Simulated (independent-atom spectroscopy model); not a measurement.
Model calculation of the refractive index n = 1 − δ + i β from Henke atomic scattering factors, independent atoms; the tables cover 30 eV to 30 keV.

The intended calculation: CaP₂Pd₂, density 6.261 g/cm³, photon energy 1740 eV.

**Question.** This was typed. What does the program do?

```yaml
formula: CaP2Pd2
density: 6.261   # g/cm3
photon_energy: 1.74   # eV
```

**Answer.** It refuses the input: photon energy outside the tables. The energy was typed in keV where eV is read. The sound input gives δ = 3.445e-04 and β = 5.292e-05.
